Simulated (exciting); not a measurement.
# Li2S (Fm-3m) in exciting: notebook

Aim: see how the results for Li2S move with the level of theory and the settings. Levels: PBE, LDA, PBEsol, RPBE, revPBE. Tasks: band structure.

All numbers are computed with exciting sodium; they aren't measurements. Logs are shortened: lines on timing, memory, paths and dates and some standing lists are left out, and cuts for length are marked.

### 1 Starting point

It takes space group Fm-3m (No. 225, cubic). Conventional cell: a = 5.689 Å, b = 5.689 Å, c = 5.689 Å, α = 90.00°, β = 90.00°, γ = 90.00°. Around S (site symmetry m-3m) lie 8 Li at 2.46 Å. Around Li (site symmetry -43m) lie 4 S at 2.46 Å.

### 2 Band structure, PBE

Input file input.xml:

```xml
<input>
  <title>Li2S</title>
  <structure speciespath="./" tshift="false">
    <crystal scale="1">
      <basevect>0.000000000000 5.375325961498 5.375325961498</basevect>
      <basevect>5.375325961498 0.000000000000 5.375325961498</basevect>
      <basevect>5.375325961498 5.375325961498 0.000000000000</basevect>
    </crystal>
    <species speciesfile="S.xml" rmt="1.9">
      <atom coord="0.000000000000 0.000000000000 0.000000000000"/>
    </species>
    <species speciesfile="Li.xml" rmt="1.7">
      <atom coord="0.750000000000 0.750000000000 0.750000000000"/>
      <atom coord="0.250000000000 0.250000000000 0.250000000000"/>
    </species>
  </structure>
  <groundstate do="fromscratch" ngridk="8 8 8" rgkmax="7" gmaxvr="14" lmaxapw="10" lmaxmat="10" lmaxvr="8" xctype="GGA_PBE" stype="Fermi Dirac" swidth="0.00183747" nempty="12" ValenceRelativity="zora" epsengy="1e-05" epspot="1e-05" maxscl="60" outputlevel="high"/>
  <properties>
    <bandstructure>
      <plot1d>
        <path steps="80">
          <point coord="0 0 0" label="G"/>
          <point coord="0.5 0 0.5" label="X"/>
          <point coord="0.5 0.25 0.75" label="W"/>
          <point coord="0.375 0.375 0.75" label="K"/>
          <point coord="0 0 0" label="G"/>
          <point coord="0.5 0.5 0.5" label="L"/>
          <point coord="0.625 0.25 0.625" label="U"/>
          <point coord="0.5 0.25 0.75" label="W"/>
          <point coord="0.5 0.5 0.5" label="L"/>
          <point coord="0.375 0.375 0.75" label="K" breakafter="true"/>
          <point coord="0.625 0.25 0.625" label="U"/>
          <point coord="0.5 0 0.5" label="X"/>
        </path>
      </plot1d>
    </bandstructure>
    <dos nwdos="300" winddos="-0.6 0.5" inttype="tetra" ngrdos="100" nsmdos="0"/>
  </properties>
</input>
```

Potentials or basis: all-electron LAPW+lo, shipped species files, valence relativity zora.

Launch:

```bash
> OMP_NUM_THREADS=1 exciting_smp
```

INFO.OUT:

```text
================================================================================
EXCITING SODIUM started
[... 10 lines left out ...]

 Lattice vectors (cartesian) :
      0.0000000000      5.3753259615      5.3753259615
      5.3753259615      0.0000000000      5.3753259615
      5.3753259615      5.3753259615      0.0000000000

 Reciprocal lattice vectors (cartesian) :
     -0.5844469110      0.5844469110      0.5844469110
      0.5844469110     -0.5844469110      0.5844469110
      0.5844469110      0.5844469110     -0.5844469110

 Unit cell volume                           :     310.6307255651
 Brillouin zone volume                      :       0.7985372760

 Species :    1 (S)
     parameters loaded from                 :    S.xml
     name                                   :    sulphur
     nuclear charge                         :     -16.00000000
     electronic charge                      :      16.00000000
     atomic mass                            :   58452.74216000
     muffin-tin radius                      :       1.90000000
     # of radial points in muffin-tin       :     300

     atomic positions (lattice) :
       1 :   0.00000000  0.00000000  0.00000000

 Species :    2 (Li)
     parameters loaded from                 :    Li.xml
     name                                   :    lithium
     nuclear charge                         :      -3.00000000
     electronic charge                      :       3.00000000
     atomic mass                            :   12652.66897000
     muffin-tin radius                      :       1.70000000
     # of radial points in muffin-tin       :     250

     atomic positions (lattice) :
       1 :   0.75000000  0.75000000  0.75000000
       2 :   0.25000000  0.25000000  0.25000000

 Total number of atoms per unit cell        :       3

 Spin treatment                             :    spin-unpolarised

 Number of Bravais lattice symmetries       :      48
 Number of crystal symmetries               :      48

 k-point grid                               :       8    8    8
 Total number of k-points                   :      29
 k-point set is reduced with crystal symmetries

 R^MT_min * |G+k|_max (rgkmax)              :       7.00000000
 Species with R^MT_min                      :       2 (Li)
 Maximum |G+k| for APW functions            :       4.11764706
 Maximum |G| for potential and density      :      14.00000000
 Polynomial order for pseudochg. density    :       9

 G-vector grid sizes                        :      36    36    36
 Total number of G-vectors                  :   14331

 Maximum angular momentum used for
     APW functions                          :      10
     computing H and O matrix elements      :      10
     potential and density                  :       8
     inner part of muffin-tin               :       2

 Total nuclear charge                       :     -22.00000000
 Total electronic charge                    :      22.00000000
 Total core charge                          :      10.00000000
 Total valence charge                       :      12.00000000

 Effective Wigner radius, r_s               :       1.49937768

 Number of empty states                     :      12
 Total number of valence states             :      19

 Maximum Hamiltonian size                   :     388
 Maximum number of plane-waves              :     380
 Total number of local-orbitals             :       8

 Exchange-correlation type                  :      20
[... 13 lines left out ...]
* Groundstate module started                                                   *
********************************************************************************
 Output level for this task is set to high

++++++++++++++++++++++++++++++++++++++++++++++++++++++++++++++++++++++++++++++++
[... 5 lines left out ...]
+ SCF iteration number :    1                                                  +
++++++++++++++++++++++++++++++++++++++++++++++++++++++++++++++++++++++++++++++++
 Total energy                               :      -416.76232088
 _______________________________________________________________
 Fermi energy                               :         0.08899333
 Kinetic energy                             :       414.67066146
 Coulomb energy                             :      -801.83017529
 Exchange energy                            :       -28.82077482
 Correlation energy                         :        -0.78203223
 Sum of eigenvalues                         :      -231.17413715
 Effective potential energy                 :      -645.84479861
 Coulomb potential energy                   :      -607.62270663
 xc potential energy                        :       -38.22209198
 Hartree energy                             :       134.00375288
 Electron-nuclear energy                    :      -875.63021239
 Nuclear-nuclear energy                     :       -60.20371578
 Madelung energy                            :      -498.01882197
 Core-electron kinetic energy               :         0.00000000
[... 641 lines left out ...]
 Estimated fundamental gap                  :         0.12481538
        valence-band maximum at    1      0.0000  0.0000  0.0000
     conduction-band minimum at   21      0.5000  0.5000  0.0000

 RMS change in effective potential (target) :  0.767532E-07  ( 0.100000E-04)
 Absolute change in total energy   (target) :  0.660692E-07  ( 0.100000E-04)
 Charge distance                   (target) :  0.860085E-09  ( 0.100000E-04)

++++++++++++++++++++++++++++++++++++++++++++++++++++++++++++++++++++++++++++++++
| Convergency criteria checked for the last 2 iterations                       +
| Convergence targets achieved. Performing final SCF iteration                 +
++++++++++++++++++++++++++++++++++++++++++++++++++++++++++++++++++++++++++++++++
 Total energy                               :      -414.39079297
 _______________________________________________________________
 Fermi energy                               :         0.11333265
 Kinetic energy                             :       415.93752615
 Coulomb energy                             :      -800.84323812
 Exchange energy                            :       -28.70199383
 Correlation energy                         :        -0.78308717
 Sum of eigenvalues                         :      -230.23265170
 Effective potential energy                 :      -646.17017785
 Coulomb potential energy                   :      -608.10185878
 xc potential energy                        :       -38.06831907
 Hartree energy                             :       132.53766356
 Electron-nuclear energy                    :      -873.17718591
 Nuclear-nuclear energy                     :       -60.20371578
 Madelung energy                            :      -496.79230873
 Core-electron kinetic energy               :         0.00000000

 DOS at Fermi energy (states/Ha/cell)       :         0.00000000

 Electron charges :
     core                                   :        10.00000000
     core leakage                           :         0.00051815
     valence                                :        12.00000000
     interstitial                           :         4.16282288
     charge in muffin-tin spheres :
                  atom     1     S          :        13.60290394
                  atom     2    Li          :         2.11713659
                  atom     3    Li          :         2.11713659
     total charge in muffin-tins            :        17.83717712
     total charge                           :        22.00000000

 Estimated fundamental gap                  :         0.12481537
        valence-band maximum at    1      0.0000  0.0000  0.0000
     conduction-band minimum at   21      0.5000  0.5000  0.0000

++++++++++++++++++++++++++++++++++++++++++++++++++++++++++++++++++++++++++++++++
[... 9 lines left out ...]
| EXCITING SODIUM stopped                                                      =
================================================================================
```

It took 60 s on 1 thread of Intel Xeon 6975P-C (Granite Rapids), shared host; peak memory 0.16 GiB.

Results:

- Free energy: -11276.1479 eV
- Band gap on the k mesh: 3.40 eV, indirect (least direct gap 4.29 eV)
- Band gap along the path: 3.40 eV, indirect (least direct gap 4.29 eV)
- All electrons inside the program's atomic spheres: S 13.60; Li 2.12 (radii S 1.9, Li 1.7 bohr)

Levels at the corners of the path, in eV from the valence-band top:
| point | band 3 | band 4 | band 5 | band 6 | band 7 | band 8 | band 9 | band 10 |
| --- | --- | --- | --- | --- | --- | --- | --- | --- |
| Γ | -11.03 | 0.00 | 0.00 | 0.00 | 4.29 | 6.23 | 6.23 | 6.23 |
| X | -10.47 | -2.17 | -1.43 | -1.43 | 3.40 | 7.08 | 11.13 | 11.13 |
| W | -10.46 | -1.83 | -1.83 | -1.76 | 5.49 | 7.31 | 8.88 | 8.88 |
| K | -10.47 | -2.08 | -1.97 | -1.15 | 4.60 | 8.04 | 9.50 | 9.58 |
| Γ | -11.03 | 0.00 | 0.00 | 0.00 | 4.29 | 6.23 | 6.23 | 6.23 |
| L | -10.60 | -2.88 | -0.51 | -0.51 | 6.12 | 6.57 | 6.57 | 8.44 |
| U | -10.47 | -2.08 | -1.97 | -1.15 | 4.60 | 8.04 | 9.50 | 9.58 |
| W | -10.46 | -1.83 | -1.83 | -1.76 | 5.49 | 7.31 | 8.88 | 8.88 |
| L | -10.60 | -2.88 | -0.51 | -0.51 | 6.12 | 6.57 | 6.57 | 8.44 |
| K | -10.47 | -2.08 | -1.97 | -1.15 | 4.60 | 8.04 | 9.50 | 9.58 |
| U | -10.47 | -2.08 | -1.97 | -1.15 | 4.60 | 8.04 | 9.50 | 9.58 |
| X | -10.47 | -2.17 | -1.43 | -1.43 | 3.40 | 7.08 | 11.13 | 11.13 |

States per cell in windows of 0.5 eV (zero at the valence-band top; states under -8 eV left out):
| from (eV) | total |
| --- | --- |
| -8.0 | 0.00 |
| -7.5 | 0.00 |
| -7.0 | 0.00 |
| -6.5 | 0.00 |
| -6.0 | 0.00 |
| -5.5 | 0.00 |
| -5.0 | 0.00 |
| -4.5 | 0.00 |
| -4.0 | 0.00 |
| -3.5 | 0.00 |
| -3.0 | 0.38 |
| -2.5 | 1.39 |
| -2.0 | 0.90 |
| -1.5 | 1.53 |
| -1.0 | 1.47 |
| -0.5 | 0.52 |
| 0.0 | 0.00 |
| 0.5 | 0.00 |
| 1.0 | 0.00 |
| 1.5 | 0.00 |
| 2.0 | 0.00 |
| 2.5 | 0.00 |
| 3.0 | 0.01 |
| 3.5 | 0.09 |
| 4.0 | 0.17 |
| 4.5 | 0.32 |
| 5.0 | 0.59 |
| 5.5 | 0.66 |
| 6.0 | 0.28 |
| 6.5 | 1.38 |
| 7.0 | 1.09 |
| 7.5 | 0.85 |

Expect the measured gap to be larger: semilocal functionals such as PBE lack the derivative discontinuity.

(Part 1 of 2 ends here.)
